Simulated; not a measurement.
NaFeAs

Method: PBE with spin–orbit coupling; two-component spinors; PAW, 420 eV, Γ-centred 8×8×4 mesh, 0.05 eV Gaussian smearing. The datasets are the program's generated set soft_2.

```
As Fe Na
1.0
     3.77368    0.00000    0.00000
     0.00000    3.77368    0.00000
     0.00000    0.00000    7.50651
As Fe Na
2 2 2
Direct
  0.50000 0.00000 0.19905
  0.00000 0.50000 0.80095
  0.00000 0.00000 0.00000
  0.50000 0.50000 0.00000
  0.00000 0.50000 0.35465
  0.50000 0.00000 0.64535
```

The chain of runs began from a structure of the Materials Project database, expanded in volume; all values here are this work's own. Such entries can be computed or ordered models and not known phases.

Magnetic state: ferromagnetic, site spin moments Fe 1.42 μB, along [001] (Cartesian), which lowers the symmetry.

The run above is the reference. The same cell was run again with other input settings; several of them aren't fit for production, so the rows show the settings' effect and aren't properties of the material.

| keys changed | outcome | ΔE (meV/atom) | P (GPa) | gap on the mesh (eV) | cell moment (μB) | largest force component (eV/Å) | SCF iterations | rough core-seconds | new warnings |
| --- | --- | --- | --- | --- | --- | --- | --- | --- | --- |
| none (reference) | converged | 0.0 | 0.0 | metal | 2.99 | 0.000 | – | – | – |
| kpoints.mp_grid.grid: [8, 8, 4] → [10, 10, 5]; basis.xc_grid: 2 | converged | -0.3 | -0.3 | metal | 2.83 | 0.131 | 19 | 400 | – |
| scf.lower_state_search: "standard"; scf.occupations.method: "gaussian" → "methfessel_paxton"; scf.occupations.width: 0.05 → 0.3 | converged | -0.4 | -0.3 | metal | 2.84 | 0.121 | 26 | 400 | – |
| scf.initial_density.chi_scale: 0.1; hamiltonian.dispersion: "d4" | converged | – | -1.9 | metal | 2.99 | 0.048 | 25 | 400 | – |

ΔE is the energy with the smearing extrapolated to zero. It is left out where the change alters the Hamiltonian or the spin treatment. The varied runs start from atomic densities (corrected by the program's trained start where that serves), with the default search for lower states unless a row changes it, while the reference went on from a saved state, so a magnet may end in another state whatever the setting.

Question: What happens with these changes: scf.convergence.dr2_threshold: 1e-05; hamiltonian.xc: "pbe" → "lda"?

Answer: outcome converged, P (GPa) -7.7, gap on the mesh (eV) metal, cell moment (μB) 2.09, largest force component (eV/Å) 1.371, SCF iterations 19, rough core-seconds 300, new warnings force scf threshold loose.

Question: What happens with these changes: scf.n_extra_bands: 16; kpoints.mp_grid.grid: [8, 8, 4] → [5, 5, 3]; accuracy: "medium"?

Answer: outcome converged, ΔE (meV/atom) 2.6, P (GPa) -0.1, gap on the mesh (eV) metal, cell moment (μB) 2.93, largest force component (eV/Å) 0.122, SCF iterations 27, rough core-seconds 120.

The pair part of a dispersion correction pulls inward (a three-body part mostly pushes out), and in metals and ionic crystals with large ions it often overbinds.

Of the reference: Site moments are of spin, integrated over Gaussian weights of 0.5 Å, which gives about a tenth less on f atoms than spheres do. No antiparallel order was tried.

Hardware for the timed runs behind this: 4 threads of Arm Neoverse V2. The hosts were shared, and the program was a development build.
